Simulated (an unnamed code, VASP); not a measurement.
Two plane-wave programs on WS2

Contents of INCAR:

```
  PREC = Accurate
  ENCUT = 520
  EDIFF = 1E-6
  ISMEAR = 0
  SIGMA = 0.1
  LREAL = F
  LASPH = T
  NELM = 100
  ALGO = Normal
  ISIF = 2
  LWAVE = F
  LCHARG = T
  GGA = PE
  LELF = T
  LVHAR = T
  NBANDS = 20
```

Contents of KPOINTS:

```
regular mesh
0
Gamma
  6 6 6
```

POSCAR

```
WS2
1.0
    1.5790003843      0.9116362969      6.1633300000
   -1.5790003843      0.9116362969      6.1633300000
    0.0000000000     -1.8232725938      6.1633300000
W S
1 2
Direct
    0.0000000000      0.0000000000      0.0000000000
    0.7503000000      0.7503000000      0.7503000000
    0.5810000000      0.5810000000      0.5810000000
```

Input for the unnamed code:

```yaml
crystal:
  lattice:
    - [1.5790003843, 0.9116362969, 6.16333]
    - [-1.5790003843, 0.9116362969, 6.16333]
    - [0.0, -1.8232725938, 6.16333]
  atoms:
    - { symbol: W, position: [0.0, 0.0, 0.0] }
    - { symbol: S, position: [0.7503, 0.7503, 0.7503] }
    - { symbol: S, position: [0.581, 0.581, 0.581] }
basis:
  ecutwfc: 420
kpoints:
  mp_grid: { grid: [6, 6, 6] }
hamiltonian:
  xc: pbe
scf:
  occupations: { method: gaussian, width: 0.1 }
output:
  forces: true
  stress: true
  eigenvalues: true
```

Measurements of this composition are mostly on another form, of space group No. 194.

Alike in both runs: task single point; functional PBE; k mesh 6 × 6 × 6; occupations gaussian, width 0.1 eV; no spin polarisation.

```csv
,VASP,unnamed code
version,VASP 6.6.1,unnamed code
potentials or method,"VASP PAW PBE potentials, release 64 (W_sv, S)","scalar-relativistic, plane waves, PAW"
plane-wave cutoff (eV),520,420
valence electrons in the cell,26,26
```

|  | VASP | unnamed code | unnamed code less VASP |
| --- | --- | --- | --- |
| gap on the k mesh at the Fermi level (eV) | 1.03 | 1.02 | -0.016 |
| least direct gap on the mesh (eV) | 1.90 | 1.90 | -0.004 |
| pressure (GPa) | 4.5 | 4.6 | +0.04 |
| largest component of the traceless stress (GPa) | 0.36 | 0.37 | +0.004 |
| rms of the force components (eV/Å) | 0.268 | 0.267 | -0.0005 |

Atom by atom the forces differ by 0.001 eV/Å (rms over components).

Caveats: spin-orbit coupling is left out, which moves the levels of the heavy elements. A k mesh can miss the band edges.

Cost of the runs:

|  | unnamed code | VASP |
| --- | --- | --- |
| wall time | 0.62 s | not given |
| run on | 8 threads | 1 core |
| processor | AMD EPYC 7R43 (Zen 3) | Intel Xeon Platinum 8488C (Sapphire Rapids) |
| launch command | `dft run input.yaml --threads 8 --pin off --max-ram 20480MiB --backend cpu --events-out ev --progress --plain --runs-dir out` | `mpirun -np 1 vasp_std > vasp.out` |

Each time is that of a single run on a host shared with other jobs, which can slow it. A run may also have computed things that aren't shown. The unnamed code was a development build.
